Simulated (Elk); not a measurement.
**Compton profiles of YTe (Fm-3m)**

```
Y Te
1.0
     0.00000    3.04000    3.04000
     3.04000    0.00000    3.04000
     3.04000    3.04000    0.00000
Y Te
1 1
Direct
  0.50000 0.50000 0.50000
  0.00000 0.00000 0.00000
```

Unless marked otherwise, the numbers come from PBEsol, all-electron APW+lo in Elk 11.2.3 with local patches, scalar-relativistic. k mesh 8×8×8, Fermi-Dirac smearing of 0.027 eV, RKmax 7.5. Cell and positions are as listed in the database, not relaxed.

The momentum density of the 27 electrons in bands (cores left out) is summed up to 8 bohr⁻¹ and integrated over planes: J(p) = ∬ ρ(p) d²p⊥, in electrons a cell per bohr⁻¹, impulse approximation, no correlation correction.

Task: What are the directional profiles (Cartesian directions)?

Result: 

```json
{"p (bohr⁻¹)": "0.00", "J[100]": "10.818", "J[110]": "10.965", "J[111]": "10.976"}
{"p (bohr⁻¹)": "0.25", "J[100]": "10.264", "J[110]": "10.316", "J[111]": "10.337"}
{"p (bohr⁻¹)": "0.50", "J[100]": "9.095", "J[110]": "8.960", "J[111]": "8.882"}
{"p (bohr⁻¹)": "0.75", "J[100]": "6.300", "J[110]": "6.637", "J[111]": "6.711"}
{"p (bohr⁻¹)": "1.00", "J[100]": "4.640", "J[110]": "4.297", "J[111]": "4.224"}
{"p (bohr⁻¹)": "1.25", "J[100]": "3.090", "J[110]": "3.124", "J[111]": "3.157"}
{"p (bohr⁻¹)": "1.50", "J[100]": "2.499", "J[110]": "2.509", "J[111]": "2.516"}
{"p (bohr⁻¹)": "1.75", "J[100]": "1.995", "J[110]": "2.033", "J[111]": "2.025"}
{"p (bohr⁻¹)": "2.00", "J[100]": "1.643", "J[110]": "1.653", "J[111]": "1.656"}
{"p (bohr⁻¹)": "2.25", "J[100]": "1.375", "J[110]": "1.374", "J[111]": "1.369"}
{"p (bohr⁻¹)": "2.50", "J[100]": "1.139", "J[110]": "1.122", "J[111]": "1.124"}
{"p (bohr⁻¹)": "2.75", "J[100]": "0.928", "J[110]": "0.922", "J[111]": "0.923"}
{"p (bohr⁻¹)": "3.00", "J[100]": "0.748", "J[110]": "0.756", "J[111]": "0.753"}
{"p (bohr⁻¹)": "3.25", "J[100]": "0.610", "J[110]": "0.604", "J[111]": "0.605"}
{"p (bohr⁻¹)": "3.50", "J[100]": "0.476", "J[110]": "0.481", "J[111]": "0.482"}
{"p (bohr⁻¹)": "3.75", "J[100]": "0.377", "J[110]": "0.379", "J[111]": "0.377"}
{"p (bohr⁻¹)": "4.00", "J[100]": "0.293", "J[110]": "0.293", "J[111]": "0.293"}
```

Task: How many electrons have |p| along the first direction under 4 bohr⁻¹?

Result: Twice the area under J[100] is 25.37 (the cutoff trims the planes, and the coarse grid in p adds an error of a per cent or so) of 27; the rest lies at higher momentum, in the tails that orthogonality to the cores and any tightly bound shells give, or beyond the cutoff.

Known limits: an audit marked the listed cell as up to 0.3 per cent off later refinements; this read-out of Elk was held against a second program or published values on a few crystals only; momentum cutoff trims the tails of tight shells; anisotropy of a metal carries mesh noise.

Time and hardware: the Elk run behind this (2 atoms in its input, one SCF iteration) took 75 s of wall time on one thread of Arm Neoverse V2. Command: `OMP_NUM_THREADS=1 elk`. The host was shared with other jobs.
